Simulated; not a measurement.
Start of a relaxation, 1 Cl a cell, anchor, over a top P site (InP, F-43m (No. 216), (1 1 0) face):

```
CELL_PARAMETERS angstrom
8.33479 0.00000 0.00000
0.00000 5.89359 0.00000
0.00000 0.00000 22.16740
ATOMIC_POSITIONS crystal
In 0.25000 0.50000 0.36089
In 0.75000 0.50000 0.36089
P 0.50000 0.25000 0.36089
P 0.00000 0.25000 0.36089
In 0.50000 0.05537 0.46488
In 0.00000 0.05537 0.46488
P 0.75000 0.80263 0.44845
P 0.25000 0.80263 0.44845
In 0.75000 0.48778 0.52863
In 0.25000 0.48778 0.52863
P 0.00000 0.28155 0.56444
P 0.50000 0.28155 0.56444
Cl 0.00000 0.28155 0.66368
```

Method: DFT PBE+D3(BJ), scalar-relativistic, plane waves, PAW. Cutoff 420 eV; k points 2×3×1 on the computed 13-atom cell (Γ-centred); Gaussian smearing, width 0.05 eV; collinear spin from starting moments 0 0 0 0 0 0 0 0 0 0 0 0 1 μB. A dipole correction removes the field between periodic images along c.

Atoms 1, 2, 3, 4 (counted from 1) are held. The cell is fixed. Force threshold 0.04 eV/Å.

```tsv
step	E − E_final (eV)	largest force (eV/Å)
1	0.709	0.558
2	0.463	1.014
3	0.308	0.844
4	0.184	0.394
5	0.102	0.215
6	0.054	0.178
7	0.022	0.142
8	0.004	0.073
9	0.000	0.033
```

(1) What is the final structure?

The end is the local minimum or symmetric point that this start leads to. The slab is only 4.2 Å thick, so the energy isn't converged with thickness.

Results:

(1)
```yaml
crystal:
  lattice:
    - [8.33479, 0.00000, 0.00000]
    - [0.00000, 5.89359, 0.00000]
    - [0.00000, 0.00000, 22.16740]
  atoms:
    - { symbol: In, position: [0.25000, 0.50000, 0.36089] }
    - { symbol: In, position: [0.75000, 0.50000, 0.36089] }
    - { symbol: P, position: [0.50000, 0.25000, 0.36089] }
    - { symbol: P, position: [0.00000, 0.25000, 0.36089] }
    - { symbol: In, position: [0.50000, 0.07284, 0.46502] }
    - { symbol: In, position: [0.00000, 0.03448, 0.45873] }
    - { symbol: P, position: [0.74340, 0.79796, 0.45329] }
    - { symbol: P, position: [0.25660, 0.79796, 0.45329] }
    - { symbol: In, position: [0.72502, 0.51516, 0.53859] }
    - { symbol: In, position: [0.27498, 0.51516, 0.53859] }
    - { symbol: P, position: [0.00000, 0.30943, 0.55028] }
    - { symbol: P, position: [0.50000, 0.25958, 0.57217] }
    - { symbol: Cl, position: [0.00000, 0.10163, 0.62692] }
```

Cost: 1 run of about 17 core-minutes, on Arm Neoverse V2 (shared hosts).